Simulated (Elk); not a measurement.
**YN: equation of state with PBEsol**

Crystal: YN.

```
CELL_PARAMETERS angstrom
0.00000 2.43850 2.43850
2.43850 0.00000 2.43850
2.43850 2.43850 0.00000
ATOMIC_POSITIONS crystal
Y 0.00000 0.00000 0.00000
N 0.50000 0.50000 0.50000
```

- Program: Elk 11.2.3 (patched build)
- Task: equation of state
- Functional: PBEsol
- Potentials or basis: APW+lo converged
- rgkmax: 10
- k mesh: 9 × 9 × 9
- Occupations: fermi-dirac, width 0.05 eV
- Spin: no spin polarisation
- Muffin-tin radii: N 1.76, Y 2.55 bohr
- gmaxvr: 20
- lmaxapw: 10
- lmaxo: 8
- nrmtscf: 1.5
- nxlo: 2
- lorbcnd: yes
- nempty: 8
- epspot: 1e-06
- epsengy: 1e-05
- maxscl: 120
- tforce: yes

* Equilibrium volume: 14.32 Å³/atom
* Bulk modulus: 171 GPa
* Pressure derivative of the bulk modulus: 4.2

Energy against volume, from the lowest point:
```tsv
volume (Å³/atom)	energy (meV/atom)
13.630	18.68
13.920	5.72
14.210	0.00
14.500	0.80
14.790	7.46
15.080	19.42
15.370	36.11
```

All runs of the series together: 4 min on 2 threads of Arm Neoverse V2 (shared host).
